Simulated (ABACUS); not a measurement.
# CaF2 (Fluorite) (Fm-3m) in ABACUS: reference runs

Aim: a first look at CaF2 (Fluorite) with PBE, on the cell as given and on a disturbed one.

Everything below comes from runs of ABACUS 3.10.1. Logs are shortened: lines on timing, memory, paths and dates and some standing lists are left out, and cuts for length are marked.

## Step 1: The structure

Symmetry: Fm-3m, No. 225, cubic system. The conventional cell has a = 5.462 Å, b = 5.462 Å, c = 5.462 Å, α = 90.00°, β = 90.00°, γ = 90.00°. Around Ca (site symmetry m-3m) lie 8 F at 2.37 Å. F (site symmetry -43m) is surrounded by 4 Ca at 2.37 Å.

## Step 2: Single point, PBE

File INPUT:

```
INPUT_PARAMETERS
suffix              CaF2
calculation         scf
basis_type          pw
pseudo_dir          ./
symmetry            1
dft_functional      pbe
ecutwfc             84
pseudo_rcut         10
nspin               1
nbands              16
ks_solver           dav
smearing_method     fd
smearing_sigma      0.00367493
scf_thr             1e-08
scf_nmax            100
mixing_type         broyden
mixing_beta         0.7
cal_force           1
cal_stress          1
kpar                4
```

File STRU:

```
ATOMIC_SPECIES
Ca 40.0780 Ca.upf
F 18.9984 F.upf

LATTICE_CONSTANT
1.8897261246

LATTICE_VECTORS
0.0000000000 2.7310000000 2.7310000000
2.7310000000 0.0000000000 2.7310000000
2.7310000000 2.7310000000 0.0000000000

ATOMIC_POSITIONS
Direct

Ca
0.0
1
0.0000000000 0.0000000000 0.0000000000 1 1 1

F
0.0
2
0.7500000000 0.7500000000 0.7500000000 1 1 1
0.2500000000 0.2500000000 0.2500000000 1 1 1
```

File KPT:

```
K_POINTS
0
Gamma
8 8 8 0 0 0
```

Potentials or basis: PseudoDojo NC SR 0.4.1 PBE standard, plane waves.

Command:

```
$ OMP_NUM_THREADS=1 mpirun -np 4 abacus > log
```

running log:

```text
ABACUS v3.10.1

               Atomic-orbital Based Ab-initio Computation at UStc

 ------------------------------------------------------------------------------------

 READING GENERAL INFORMATION
                           global_out_dir = OUT.CaF2/
                           global_in_card = INPUT
                               pseudo_dir = ./
                              orbital_dir =
                                    DSIZE = 4
                                    GSIZE = 1

 READING UNITCELL INFORMATION
                                    ntype = 2
                  lattice constant (Bohr) = 1.88973
              lattice constant (Angstrom) = 1

 READING ATOM TYPE 1
                               atom label = Ca
                      L=0, number of zeta = 1
                      L=1, number of zeta = 1
                      L=2, number of zeta = 1
             number of atom for this type = 1

 READING ATOM TYPE 2
                               atom label = F
                      L=0, number of zeta = 1
                      L=1, number of zeta = 1
                      L=2, number of zeta = 1
             number of atom for this type = 2

                        TOTAL ATOM NUMBER = 3
DIRECT COORDINATES
    atom                   x                   y                   z     mag                  vx                  vy                  vz
taud_Ca1            0.0000000000        0.0000000000        0.0000000000  0.0000        0.0000000000        0.0000000000        0.0000000000
taud_F1            0.7500000000        0.7500000000        0.7500000000  0.0000        0.0000000000        0.0000000000        0.0000000000
taud_F2            0.2500000000        0.2500000000        0.2500000000  0.0000        0.0000000000        0.0000000000        0.0000000000

                          Volume (Bohr^3) = 274.911
                             Volume (A^3) = 40.7375

 Lattice vectors: (Cartesian coordinate: in unit of a_0)
                   +0              +2.731              +2.731
               +2.731                  +0              +2.731
               +2.731              +2.731                  +0
 Reciprocal vectors: (Cartesian coordinate: in unit of 2 pi/a_0)
            -0.183083           +0.183083           +0.183083
            +0.183083           -0.183083           +0.183083
            +0.183083           +0.183083           -0.183083
 The esolver type has been set to : ksdft_pw

                PAO radial cut off (Bohr) = 10

 Read in pseudopotential file is Ca.upf
                     pseudopotential type = NC
          exchange-correlation functional = PBE
                 nonlocal core correction = 1
                        valence electrons = 10
                                     lmax = 2
                           number of zeta = 3
                     number of projectors = 6
                           L of projector = 0
[... 5 lines left out ...]
                PAO radial cut off (Bohr) = 10

 Read in pseudopotential file is F.upf
[... 168 lines left out ...]
 projector 1 L=0
 projector 2 L=0
 projector 3 L=1
 projector 4 L=1
 projector 5 L=2
      TOTAL NUMBER OF NONLOCAL PROJECTORS = 44

 Init Non-Local PseudoPotential table :
 Init Non-Local-Pseudopotential done.

                                     npwx = 3599

 Make real space PAO into reciprocal space.
       max mesh points in Pseudopotential = 1001
     dq(describe PAO in reciprocal space) = 0.01
                                    max q = 1104

 number of pseudo atomic orbitals for Ca is 3
WARNING: norm of atomic wavefunction # 3 of atomic type Ca is 0.998766, renormalized

 number of pseudo atomic orbitals for F is 2

 -------------------------------------------
 SELF-CONSISTENT
 -------------------------------------------
                                 init_chg = atomic

 PW ALGORITHM --------------- ION=   1  ELEC=   1--------------------------------

 Density error is 0.331150592258
                          Error Threshold = 0.01
----------------------------------------------------------
     Energy           Rydberg                 eV
----------------------------------------------------------
 E_KohnSham     -176.4385076366      -2400.5690504737
 E_Harris       -171.8799610328      -2338.5468420642
 E_Fermi        0.3699001335         5.0327495059
----------------------------------------------------------
[... 75 lines left out ...]
 Density error is 3.56760600664e-09
                          Error Threshold = 2.44189002549e-10
----------------------------------------------------------
     Energy           Rydberg                 eV
----------------------------------------------------------
 E_KohnSham     -176.5710529329      -2402.3724217475
 E_KS(sigma->0) -176.5710529329      -2402.3724217475
 E_Harris       -176.5711167000      -2402.3732893426
 E_band         -13.5499184776       -184.3560987308
 E_one_elec     -64.3553438449       -875.5993730400
 E_Hartree      44.9156148268        611.1082908176
 E_xc           -37.0793465548       -504.4903912623
 E_Ewald        -120.0519773600      -1633.3909482628
 E_entropy(-TS) 0.0000000000         0.0000000000
 E_descf        0.0000000000         0.0000000000
 E_exx          0.0000000000         0.0000000000
 E_Fermi        0.6463179755         8.7936071869
----------------------------------------------------------

 charge density convergence is achieved
 final etot is -2402.3724217 eV
 EFERMI = 8.7936071869 eV

 STATE ENERGY(eV) AND OCCUPATIONS    NSPIN == 1
 1/8 kpoint (Cartesian) = 0.0000 0.0000 0.0000 (3527 pws)
       1       -32.6357     0.00390625
       2       -16.4564     0.00390625
       3       -15.6857     0.00390625
       4       -13.5666     0.00390625
       5       -13.5666     0.00390625
       6       -13.5666     0.00390625
[... 8 lines left out ...]
      15        12.5854    4.53236e-36
      16        14.6264    8.49321e-54
[... 76 lines left out ...]
       3       -15.7318      0.0234375
       4       -13.5818      0.0234375
       5       -13.5818      0.0234375
       6       -13.4621      0.0234375
[... 8 lines left out ...]
      15        12.7036    2.55899e-36
      16        14.4335    2.41411e-51

[... levels at 2 further k points ...]

------------------------------------------------------------------------------------------
 TOTAL-FORCE (eV/Angstrom)
------------------------------------------------------------------------------------------
                       Ca1         0.0000000000         0.0000000000         0.0000000000
                        F1         0.0000000000         0.0000000000         0.0000000000
                        F2         0.0000000000         0.0000000000         0.0000000000
------------------------------------------------------------------------------------------

----------------------------------------------------------------
 TOTAL-STRESS (KBAR)
----------------------------------------------------------------
        18.6953458087        -0.0000000000        -0.0000000000
         0.0000000000        18.6953458087        -0.0000000000
         0.0000000000        -0.0000000000        18.6953458087
----------------------------------------------------------------
 TOTAL-PRESSURE: 18.695346 KBAR

 --------------------------------------------
 !FINAL_ETOT_IS -2402.3724217475300975 eV
 --------------------------------------------
```

It took 11 s on 4 MPI ranks of Intel Xeon Platinum 8488C (Sapphire Rapids), shared host; peak memory 0.36 GiB.

What came out:

```
Free energy            : -2402.3724 eV
Pressure               : 1.9 GPa
Band gap on the k mesh : 7.33 eV, indirect (least direct gap 7.59 eV)
```

Levels at points of the mesh, in eV from the valence-band top:
```
           k point  band 8  band 9  band 10  band 11  band 12  band 13  band 14  band 15
(0.00, 0.00, 0.00)   -2.09   -2.09    -0.25    -0.25    -0.25     7.33     9.19     9.19
(0.50, 0.50, 0.50)   -1.50   -1.28    -1.23    -0.83    -0.83     9.40     9.40     9.77
(0.50, 0.50, 0.00)   -1.64   -1.64    -0.36    -0.36     0.00     8.14     9.54    10.10
```

A k mesh can miss the band edges. A hybrid or GW would open this gap; PBE tends to underestimate it.

## Step 3: Single point, PBE (atoms moved at random, drawn with an rms of 0.05 Å)

INPUT: that of step 2 with these lines changed.

```diff
@@ -20,2 +20,4 @@
 cal_stress          1
-kpar                4
+out_chg             1
+out_pot             2
+out_elf             1
```

File STRU:

```
ATOMIC_SPECIES
Ca 40.0780 Ca.upf
F 18.9984 F.upf

LATTICE_CONSTANT
1.8897261246

LATTICE_VECTORS
0.0000000000 2.7310000000 2.7310000000
2.7310000000 0.0000000000 2.7310000000
2.7310000000 2.7310000000 0.0000000000

ATOMIC_POSITIONS
Direct

Ca
0.0
1
0.0183600000 -0.0073850000 -0.0106090000 1 1 1

F
0.0
2
0.7429940000 0.7543250000 0.7580690000 1 1 1
0.2524690000 0.2397480000 0.2418440000 1 1 1
```

KPT is that of step 2.

Potentials or basis: PseudoDojo NC SR 0.4.1 PBE standard, plane waves.

Command:

```
$ OMP_NUM_THREADS=1 mpirun -np 4 abacus > log
```

running log:

```text
ABACUS v3.10.1

               Atomic-orbital Based Ab-initio Computation at UStc

 ------------------------------------------------------------------------------------

 READING GENERAL INFORMATION
                           global_out_dir = OUT.CaF2/
                           global_in_card = INPUT
                               pseudo_dir = ./
                              orbital_dir =
                                    DSIZE = 4
                                    GSIZE = 1

 READING UNITCELL INFORMATION
                                    ntype = 2
                  lattice constant (Bohr) = 1.88973
              lattice constant (Angstrom) = 1

 READING ATOM TYPE 1
                               atom label = Ca
                      L=0, number of zeta = 1
                      L=1, number of zeta = 1
                      L=2, number of zeta = 1
             number of atom for this type = 1

 READING ATOM TYPE 2
                               atom label = F
                      L=0, number of zeta = 1
                      L=1, number of zeta = 1
                      L=2, number of zeta = 1
             number of atom for this type = 2

                        TOTAL ATOM NUMBER = 3
DIRECT COORDINATES
    atom                   x                   y                   z     mag                  vx                  vy                  vz
taud_Ca1            0.0183600000        0.9926150000        0.9893910000  0.0000        0.0000000000        0.0000000000        0.0000000000
taud_F1            0.7429940000        0.7543250000        0.7580690000  0.0000        0.0000000000        0.0000000000        0.0000000000
taud_F2            0.2524690000        0.2397480000        0.2418440000  0.0000        0.0000000000        0.0000000000        0.0000000000

                          Volume (Bohr^3) = 274.911
                             Volume (A^3) = 40.7375

 Lattice vectors: (Cartesian coordinate: in unit of a_0)
                   +0              +2.731              +2.731
               +2.731                  +0              +2.731
               +2.731              +2.731                  +0
 Reciprocal vectors: (Cartesian coordinate: in unit of 2 pi/a_0)
            -0.183083           +0.183083           +0.183083
            +0.183083           -0.183083           +0.183083
            +0.183083           +0.183083           -0.183083
[... 227 lines left out ...]
                          Error Threshold = 0.01
----------------------------------------------------------
     Energy           Rydberg                 eV
----------------------------------------------------------
 E_KohnSham     -176.4366762330      -2400.5441329497
 E_Harris       -171.8565315134      -2338.2280670988
 E_Fermi        0.3709406649         5.0469066621
----------------------------------------------------------
[... 63 lines left out ...]
 Density error is 9.89587881456e-09
                          Error Threshold = 1.19835664986e-09
----------------------------------------------------------
     Energy           Rydberg                 eV
----------------------------------------------------------
 E_KohnSham     -176.5693228147      -2402.3488822811
 E_KS(sigma->0) -176.5693228147      -2402.3488822811
 E_Harris       -176.5687247385      -2402.3407450367
 E_band         -13.5465037947       -184.3096395860
 E_one_elec     -64.4935319168       -877.4795182133
 E_Hartree      44.9888883807        612.1052286632
 E_xc           -37.0824515584       -504.5326370025
 E_Ewald        -119.9822277202      -1632.4419557284
 E_entropy(-TS) 0.0000000000         0.0000000000
 E_descf        0.0000000000         0.0000000000
 E_exx          0.0000000000         0.0000000000
 E_Fermi        0.6393609252         8.6989516607
----------------------------------------------------------

 charge density convergence is achieved
 final etot is -2402.3488823 eV
 EFERMI = 8.6989516607 eV
The vacuum level is 9.854850381 eV

 STATE ENERGY(eV) AND OCCUPATIONS    NSPIN == 1
 1/260 kpoint (Cartesian) = 0.0000 0.0000 0.0000 (886 pws)
       1       -32.6266     0.00390625
       2       -16.4645     0.00390625
       3       -15.6893     0.00390625
       4       -13.5633     0.00390625
       5       -13.5550     0.00390625
       6       -13.5534     0.00390625
[... 8 lines left out ...]
      15        12.6015    4.95474e-37
      16        14.5169    1.14236e-53
[... 76 lines left out ...]
       3       -15.7323     0.00781250
       4       -13.5679     0.00781250
       5       -13.5610     0.00781250
       6       -13.4884     0.00781250
[... 8 lines left out ...]
      15        12.6406    4.52545e-37
      16        14.3936    2.69050e-52

[... levels at 254 further k points ...]

------------------------------------------------------------------------------------------
 TOTAL-FORCE (eV/Angstrom)
------------------------------------------------------------------------------------------
                       Ca1         0.1654809504        -0.1509530321        -0.2085206567
                        F1        -0.3961577226         0.0244988601         0.0622134484
                        F2         0.2306767723         0.1264541720         0.1463072082
------------------------------------------------------------------------------------------

----------------------------------------------------------------
 TOTAL-STRESS (KBAR)
----------------------------------------------------------------
        23.1309041610         0.4344084880         0.4055076177
         0.4344084880        21.4823423884         9.2135460664
         0.4055076177         9.2135460664        21.1880109634
----------------------------------------------------------------
 TOTAL-PRESSURE: 21.933753 KBAR

 --------------------------------------------
 !FINAL_ETOT_IS -2402.3488822810872989 eV
 --------------------------------------------
```

stdout:

```text
ABACUS v3.10.1

               Atomic-orbital Based Ab-initio Computation at UStc

%%%%%%%%%%%%%%%%%%%%%%%%%%%%%%%%%%%%%%%%%%%%%%%%%%%%%%%%%%%%%%%%%%%%%%%%%%%%%%%%%%%%%%%%%%%%%%%%%%%%%%%%%
 Warning: the number of valence electrons in pseudopotential > 2 for Ca: [Ar] 4s2
[... 33 lines left out ...]
 TOTAL-STRESS (KBAR)
----------------------------------------------------------------
        23.1309041610         0.4344084880         0.4055076177
         0.4344084880        21.4823423884         9.2135460664
         0.4055076177         9.2135460664        21.1880109634
----------------------------------------------------------------
 TOTAL-PRESSURE: 21.933753 KBAR
```

It took 73 s on 4 MPI ranks of Intel Xeon Platinum 8488C (Sapphire Rapids), shared host; peak memory 0.52 GiB.

What came out:

```
Free energy            : -2402.3489 eV
Pressure               : 2.2 GPa
Largest force          : 0.402 eV/Å
Band gap on the k mesh : 7.30 eV, indirect (least direct gap 7.56 eV)
```

Forces in eV/Å, atoms in the order of the input:
```
Ca   0.165 -0.151 -0.209
F   -0.396  0.024  0.062
F    0.231  0.126  0.146
```
